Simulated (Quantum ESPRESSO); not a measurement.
The system is SnSeS.

```xyz
3
Lattice="3.7602 0.0000 0.0000 -1.8801 3.2564 0.0000 0.0000 0.0000 6.3640" Properties=species:S:1:pos:R:3 pbc="T T T"
Sn    0.0000    2.1710    0.0487
Se    0.0000    0.0000    4.8221
S     1.8801    1.0855    1.4933
```

The cell comes from a database or a generator and needn't be the stable form of this composition.

* Program: Quantum ESPRESSO 7.5
* Task: single point
* Functional: PBE
* Potentials or basis: SSSP 1.3 efficiency PBE
* Cutoff: 816 eV
* Density cutoff: 6531 eV
* k mesh: 8 × 8 × 4
* Occupations: fermi-dirac, width 0.05 eV
* Spin: no spin polarisation

On this cell: pressure 2.1 GPa; largest force 0.280 eV/Å; band gap on the k mesh 0.99 eV, indirect (least direct gap 1.40 eV).

The same run follows on a disturbed copy (atoms moved at random, drawn with an rms of 0.05 Å):

```
CELL_PARAMETERS angstrom
3.76020 0.00000 0.00000
-1.88010 3.25643 0.00000
0.00000 0.00000 6.36403
ATOMIC_POSITIONS crystal
Sn 0.32492 0.64884 0.00500
Se 0.00258 0.00641 0.75804
S 0.65970 0.32784 0.23482
```

Q: What does the disturbed cell give?

A: The energy moves by +6.0 meV/atom; pressure 2.2 GPa; largest force 0.580 eV/Å; band gap on the k mesh 0.93 eV, indirect (least direct gap 1.38 eV).

Forces on the atoms (eV/Å):
```
Sn  -0.063  0.394  0.364
Se   0.001 -0.321 -0.483
S    0.062 -0.073  0.120
```

Stress tensor (GPa, compression positive):
```
1.82 0.00 0.17
0.00 2.39 0.77
0.17 0.77 2.51
```

Caveats: spin-orbit coupling is left out, which moves the levels of the heavy elements; this functional lacks dispersion, which binds the layers, so the pressure and a relaxed spacing across them are unreliable (some runs).

A k mesh can miss the band edges.

Run times: of two timed runs behind this (PBE single point; inputs of 3 atoms), the shorter needed 63 s of wall time and the longer 2.9 min, on one thread of Arm Neoverse V2. Launch command: `OMP_NUM_THREADS=1 pw.x -in pw.in > pw.out`. The hosts were shared with other jobs.
